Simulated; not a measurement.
# RbBr: LDA, GGA and meta-GGA on one cell, part 2 of 2

How much do pressure and electronic structure of RbBr hang on the functional? The cell is held and solved under LDA, PBEsol, r²SCAN. Some runs scale the volume too.

Several functionals; a database cell (COD). Earlier steps stand in the parts before.

## 8. r²SCAN, LAPW

The input, input.yaml:

```yaml
crystal:
  lattice:
    - [0.0, 3.4275, 3.4275]
    - [3.4275, 0.0, 3.4275]
    - [3.4275, 3.4275, 0.0]
  atoms:
    - { symbol: Rb, position: [0.0, 0.0, 0.0] }
    - { symbol: Br, position: [0.5, 0.5, 0.5] }
kpoints:
  mp_grid: { grid: [6, 6, 6] }
  band_path:
    path:
      - [0.0, 0.0, 0.0]
      - [0.5, 0.0, 0.5]
      - [0.625, 0.25, 0.625]
      - [0.375, 0.375, 0.75]
      - [0.0, 0.0, 0.0]
      - [0.5, 0.5, 0.5]
      - [0.5, 0.25, 0.75]
      - [0.5, 0.0, 0.5]
    npoints: 5
scf:
  occupations: { method: fermi_dirac, width: 0.02 }
hamiltonian:
  xc: r2scan
  pseudopotentials: { kind: all_electron, lapw: { basis_error: 0.001 } }
output:
  forces: true
  stress: true
  eigenvalues: true
```

Log, shortened:

```text
LAPW: plane waves up to 5.586 Å⁻¹, error target 1.0e-3 eV per atom; small_component_spin mean_spin; Br in spheres of 1.696 Å, 23 of its electrons in bands, Dirac shells []; Rb in spheres of 1.731 Å, 25 of its electrons in bands, Dirac shells []
[...]
Pseudopotentials: kind: all_electron
Pseudopotential: Rb, LAPW, valence charge 25, Koelling and Harmon's equation, gaussian nucleus
Pseudopotential: Br, LAPW, valence charge 23, Koelling and Harmon's equation, gaussian nucleus
Functional definition: r2SCAN
[...]
Crystal: 2 atoms, lattice volume = 80.531 Å³
Basis set: ecut = 118.87955965772156 eV, 259 PW (Γ), exchange–correlation at level 3
Bands: 29, of which v1, the nominal top of the filled ones, is band 24 counted from 1 (23 counted from 0)
Symmetry: 48 space group operations
Space group: Fm-3m (ITA 225), of the structure as read, at distance tolerance 4.3e-5 Å
k-points: 16 of 216
[...]
the basis was enlarged: its passes take 1.4 MiB over the memory plan, 1 of 1 planned eigensolver slots
[...]
SCF iter   7: F=-152077.893599 eV  HF=-152077.893599 eV  |F-HF|=1.80e-9  |Δ(HF+E_count)|=   2.09e-7  Δρ=1.47e-6  dr2=3.38e-9  dr2_τ=9.80e-10  ethr=5.72e-11  ⟨swp⟩=2.0  Hψ=1408  notcnv=0
[...]
NSCF: frozen V_eff on 36 k-points
SCF converged after 7 iterations
Free energy (F): -152077.893599 eV
[...]
E sigma→0 (E₀):  -152077.893599 eV
Fermi energy:    4.769442 eV
[...]
--- Forces (eV/Å), atoms counted from 1 ---
  atom   1  Rb    -0.00000000    -0.00000000     0.00000000
  atom   2  Br     0.00000000     0.00000000     0.00000000
[...]
--- Stress (GPa, compression-positive) ---
        0.463853       0.000000       0.000000
        0.000000       0.463853      -0.000000
        0.000000      -0.000000       0.463853
  P = ⅓ Tr σ = 0.4639 GPa (4.639 kbar)
--- Band table (eV; the first three rows and the last of 16) ---
[...]
```

Wall time 13 s (1 thread, shared host).

This run gives: pressure 0.46 GPa; gap 4.97 eV, direct at Γ.

## 9. r²SCAN, PAW

input.yaml: that of step 8 with these lines changed.

```diff
@@ -25,3 +25,3 @@
   xc: r2scan
-  pseudopotentials: { kind: all_electron, lapw: { basis_error: 0.001 } }
+  pseudopotentials: { kind: paw }
 output:
@@ -30 +30,2 @@
   eigenvalues: true
+  efg: { contact_densities: true }
```

Log, shortened:

```text
Rb: output.efg is read without spin–orbit coupling, which moves field gradients at and beside such atoms by some per cent and up to a factor of two; PAW files take it under magnetization.noncollinear and magnetization.spin_orbit
[...]
[... 1 set-up line as earlier in the session ...]
Pseudopotential: Rb, paw, valence charge 9, recommended cutoff 500 eV (meta_gga)
Pseudopotential: Br, paw, valence charge 7, recommended cutoff 500 eV (meta_gga)
[... 1 set-up line as earlier in the session ...]
[...]
Crystal: 2 atoms, lattice volume = 80.531 Å³
Basis set: ecut = 500 eV, 2085 PW (Γ), exchange–correlation on 144×144×144 points (64 copies of the dense FFT grid, shifted against one another)
Bands: 12, of which v1, the nominal top of the filled ones, is band 8 counted from 1 (7 counted from 0)
[... 2 set-up lines as earlier in the session ...]
k-points: 16 of 216
[...]
Fermi energy:    3.310026 eV
[...]
--- Forces (eV/Å), atoms counted from 1 ---
  atom   1  Rb    -0.00000000    -0.00000000     0.00000000
  atom   2  Br     0.00000000    -0.00000000    -0.00000000
[...]
--- Stress (GPa, compression-positive) ---
        0.467943       0.000000       0.000000
        0.000000       0.467943      -0.000000
        0.000000       0.000000       0.467943
  P = ⅓ Tr σ = 0.4679 GPa (4.679 kbar)
--- PAW observables at the nuclei: V_zz in 10²¹ V/m², potentials from the cell's mean, atoms counted from 1 ---
  atom   1  Rb V_zz =    +0.000000   η = 0.0000   by run symmetry: forbidden
            electrostatic potential = -5302.804599 V   contact ρ = 361686.772405 e/Å³
  atom   2  Br V_zz =    -0.000000   η = 0.0000   by run symmetry: forbidden
            electrostatic potential = -4905.242508 V   contact ρ = 292993.876877 e/Å³
--- Band table (eV; the first three rows and the last of 16) ---
  k-point 0: bands = ["-24.3781", "-11.7863", "-7.8898", "-7.8898", "-7.8898", "0.8117", "0.8117", "0.8117", "5.7806", "8.6934", "8.6934", "8.6934"]
[...]
```

Run time: 12 s. Hardware: 1 thread, shared host.

Result: pressure 0.47 GPa; gap 4.97 eV, direct at Γ.

## 10. r²SCAN, LAPW, volume × 0.96

The input, input.yaml:

```yaml
crystal:
  lattice:
    - [0.0, 3.3811767539, 3.3811767539]
    - [3.3811767539, 0.0, 3.3811767539]
    - [3.3811767539, 3.3811767539, 0.0]
  atoms:
    - { symbol: Rb, position: [0.0, 0.0, 0.0] }
    - { symbol: Br, position: [0.5, 0.5, 0.5] }
kpoints:
  mp_grid: { grid: [6, 6, 6] }
scf:
  occupations: { method: fermi_dirac, width: 0.02 }
hamiltonian:
  xc: r2scan
  pseudopotentials: { kind: all_electron, lapw: { basis_error: 0.001 } }
output:
  forces: true
  stress: true
  eigenvalues: true
```

Log, shortened:

```text
LAPW: plane waves up to 5.671 Å⁻¹, error target 1.0e-3 eV per atom; small_component_spin mean_spin; Br in spheres of 1.674 Å, 25 of its electrons in bands, Dirac shells []; Rb in spheres of 1.708 Å, 25 of its electrons in bands, Dirac shells []
[...]
[... 2 set-up lines as earlier in the session ...]
Pseudopotential: Br, LAPW, valence charge 25, Koelling and Harmon's equation, gaussian nucleus
[... 1 set-up line as earlier in the session ...]
[...]
Crystal: 2 atoms, lattice volume = 77.310 Å³
Basis set: ecut = 122.5217099797027 eV, 259 PW (Γ), exchange–correlation at level 3
Bands: 30, of which v1, the nominal top of the filled ones, is band 25 counted from 1 (24 counted from 0)
[... 2 set-up lines as earlier in the session ...]
k-points: 16 of 216
[...]
SCF iter   1: F=—  HF=-152078.121150 eV  |F-HF|=—  |Δ(HF+E_count)|=         —  Δρ=1.49e-2  dr2=4.61e-1  dr2_τ=1.06e-1  ethr=9.22e-4  ⟨swp⟩=2.2  Hψ=2788  notcnv=0
[...]
the basis was enlarged: its passes take 1.3 MiB over the memory plan, 1 of 1 planned eigensolver slots
[...]
SCF iter   7: F=-152077.877170 eV  HF=-152077.877170 eV  |F-HF|=1.63e-9  |Δ(HF+E_count)|=   2.12e-7  Δρ=1.52e-6  dr2=3.37e-9  dr2_τ=1.52e-9  ethr=5.06e-11  ⟨swp⟩=2.0  Hψ=1456  notcnv=0
[...]
SCF converged after 7 iterations
Free energy (F): -152077.877170 eV
[...]
E sigma→0 (E₀):  -152077.877170 eV
Fermi energy:    5.168007 eV
[...]
--- Forces (eV/Å), atoms counted from 1 ---
  atom   1  Rb    -0.00000000     0.00000000     0.00000000
  atom   2  Br     0.00000000     0.00000000    -0.00000000
[...]
--- Stress (GPa, compression-positive) ---
        1.200271       0.000000      -0.000000
        0.000000       1.200271      -0.000000
       -0.000000      -0.000000       1.200271
  P = ⅓ Tr σ = 1.2003 GPa (12.003 kbar)
--- Band table (eV; the first three rows and the last of 16) ---
[...]
```

It took 9 s on 1 thread, shared host.

Result: pressure 1.20 GPa; gap on the k mesh 5.08 eV.

## 11. r²SCAN, PAW, volume × 0.96

input.yaml: that of step 10 with these lines changed.

```diff
@@ -14,3 +14,3 @@
   xc: r2scan
-  pseudopotentials: { kind: all_electron, lapw: { basis_error: 0.001 } }
+  pseudopotentials: { kind: paw }
 output:
@@ -19 +19,2 @@
   eigenvalues: true
+  efg: { contact_densities: true }
```

Log, shortened:

```text
Rb: output.efg is read without spin–orbit coupling, which moves field gradients at and beside such atoms by some per cent and up to a factor of two; PAW files take it under magnetization.noncollinear and magnetization.spin_orbit
[...]
[... 4 set-up lines as earlier in the session ...]
[...]
Crystal: 2 atoms, lattice volume = 77.310 Å³
Basis set: ecut = 500 eV, 1989 PW (Γ), exchange–correlation on 144×144×144 points (64 copies of the dense FFT grid, shifted against one another)
Bands: 12, of which v1, the nominal top of the filled ones, is band 8 counted from 1 (7 counted from 0)
[... 2 set-up lines as earlier in the session ...]
k-points: 16 of 216
[...]
Fermi energy:    3.647864 eV
[...]
--- Forces (eV/Å), atoms counted from 1 ---
  atom   1  Rb    -0.00000000     0.00000000    -0.00000000
  atom   2  Br     0.00000000    -0.00000000     0.00000000
[...]
--- Stress (GPa, compression-positive) ---
        1.204895      -0.000000       0.000000
       -0.000000       1.204895       0.000000
       -0.000000      -0.000000       1.204895
  P = ⅓ Tr σ = 1.2049 GPa (12.049 kbar)
--- PAW observables at the nuclei: V_zz in 10²¹ V/m², potentials from the cell's mean, atoms counted from 1 ---
  atom   1  Rb V_zz =    +0.000000   η = 0.0000   by run symmetry: forbidden
            electrostatic potential = -5303.260470 V   contact ρ = 361687.146482 e/Å³
  atom   2  Br V_zz =    -0.000000   η = 0.0000   by run symmetry: forbidden
            electrostatic potential = -4905.592554 V   contact ρ = 292993.751346 e/Å³
--- Band table (eV; the first three rows and the last of 16) ---
  k-point 0: bands = ["-24.0112", "-11.5471", "-7.5266", "-7.5266", "-7.5266", "1.0941", "1.0941", "1.0941", "6.1748", "8.9798", "8.9798", "8.9798"]
[...]
```

It took 8.7 s on 1 thread, shared host.

Result: pressure 1.20 GPa; gap on the k mesh 5.08 eV.

## 12. Functionals side by side

```
                        run  pressure (GPa)  gap on the k mesh (eV)  SCF cycles, all passes
                  LDA, LAPW           -1.24                    3.95                       7
                   LDA, PAW           -1.23                    3.95                       6
   LDA, LAPW, volume × 1.04           -1.64                    3.86                       7
    LDA, PAW, volume × 1.04           -1.64                    3.86                       6
               PBEsol, LAPW           -0.06                    4.21                       7
                PBEsol, PAW           -0.06                    4.21                       6
               r²SCAN, LAPW            0.46                    4.97                       7
                r²SCAN, PAW            0.47                    4.97                       6
r²SCAN, LAPW, volume × 0.96            1.20                    5.08                       7
 r²SCAN, PAW, volume × 0.96            1.20                    5.08                       6
```

Highest filled and lowest empty level at the labelled points (eV from each run's valence-band top):

```csv
point,LDA top,LDA bottom,PBEsol top,PBEsol bottom,r²SCAN top,r²SCAN bottom
Γ,0.00,3.95,0.00,4.21,0.00,4.97
X,-0.17,5.31,-0.16,5.50,-0.16,6.06
U,-0.28,6.05,-0.27,6.24,-0.26,6.82
K,-0.28,6.05,-0.27,6.24,-0.26,6.82
Γ,0.00,3.95,0.00,4.21,0.00,4.97
L,-0.37,6.46,-0.36,6.67,-0.35,7.29
W,-0.37,6.79,-0.35,6.98,-0.35,7.57
X,-0.17,5.31,-0.16,5.50,-0.16,6.06
```

## 13. Results

This closing draws on all 2 parts.

```
                             quantity      value
                 pressure, LDA (LAPW)  -1.24 GPa
              pressure, PBEsol (LAPW)  -0.06 GPa
              pressure, r²SCAN (LAPW)   0.46 GPa
   pressure, LDA, LAPW, volume × 1.04  -1.64 GPa
pressure, r²SCAN, LAPW, volume × 0.96   1.20 GPa
                             gap, LDA    3.95 eV
                          gap, PBEsol    4.21 eV
                          gap, r²SCAN    4.97 eV
```

In words: At the same cell the pressure rises in the order LDA (-1.2 GPa) < PBEsol (-0.1 GPa) < r²SCAN (0.5 GPa) (LAPW): the lower it is, the smaller the cell that the functional wants. Gaps: LDA 3.95, PBEsol 4.21, r²SCAN 4.97 eV. These are Kohn-Sham gaps; semilocal ones mostly lie below the measured gap. Over the pairs set side by side here (LDA, LDA, PBEsol, r²SCAN, r²SCAN), PAW stays within 0.01 GPa of LAPW.
